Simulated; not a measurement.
# Perturbing Th3Sb4

Base: a COD entry, its atoms then relaxed with r2SCAN in this cell.

```
CELL_PARAMETERS angstrom
-4.68600 4.68600 4.68600
4.68600 -4.68600 4.68600
4.68600 4.68600 -4.68600
ATOMIC_POSITIONS crystal
Th 0.25000 0.62500 0.37500
Th 0.37500 0.25000 0.62500
Th 0.75000 0.87500 0.12500
Th 0.12500 0.75000 0.87500
Th 0.62500 0.37500 0.25000
Th 0.87500 0.12500 0.75000
Sb 0.15886 0.15886 0.15886
Sb 0.84114 0.50000 0.00000
Sb 0.50000 0.00000 0.34114
Sb 0.00000 0.84114 0.50000
Sb 0.34114 0.50000 0.00000
Sb 0.65886 0.65886 0.65886
Sb 0.00000 0.34114 0.50000
Sb 0.50000 0.00000 0.84114
```

Sites (sets of like atoms) are named by element and the number of their first atom in this list.

Computed with an electronic-structure code: DFT, r2SCAN, plane waves and PAW, scalar-relativistic, 500 eV cutoff, Γ-centred 4×4×4 k-points, Fermi–Dirac smearing 0.02 eV.

Gradients in 10²¹ V/m²:

```csv
site,atoms,V_zz base,η base,V_zz variant,η variant
Th,"1, 2, 3, 4, 5, …",1.81,0.00,3.91,0.74
Sb7,"7, 12",-3.15,0.00,-2.71,0.00
Sb8,"8, 9, 10, 11, 13, …",-3.15,0.00,-3.82,0.67
```

Task: Which change was made?
A. atom 9 (Sb) moved by 0.05 Å along (0.050, 0.000, 0.000) Å
B. equal xy, yz and zx engineering shear strains of +2 %, ions at fixed fractional positions
C. volume scaled by 0.95, ions at fixed fractional positions
D. volume scaled by 1.02, ions at fixed fractional positions

Result: B. It leaves 3 symmetry-distinct sites where the base has 2, which no other option does. The largest change of V_zz along a kept axis is on Sb8, from -3.15 to -3.82. The whole tensor moves most on Th, by 3.73 along its most changed direction. In per cent, |V_zz| changes by -14 to +21 on Sb (all sites that start above 0.5, bar those whose gradient vanishes or changes sign or whose main axis turns by over 40°). Where |V_zz| stays above 0.1 and the axes keep their order, η moves most on Sb8, from 0.00 to 0.67. On Th the largest principal value lies along another axis in the second run, so the two V_zz can't be compared directly.

Spin–orbit coupling is left out, which shifts gradients on Th by tens of per cent. With these PAW files V_zz is typically within 2 to 3 % of all-electron values, but misses above 10 % occur on Sb. With a gap of 0.2 eV on this mesh, the gradients can still move by some per cent as the k-mesh gets denser.

Run times: 5 timed runs behind this (inputs of 14 atoms) took 1.7 to 8.5 min of wall time each (median 3 min), on one thread of Arm Neoverse V2. Launch command: `dft run input.yaml --threads 1 --pin off --max-ram 3072MiB --backend cpu --events-out ev --progress --plain --runs-dir out`. The hosts were shared, and the program was a development build.
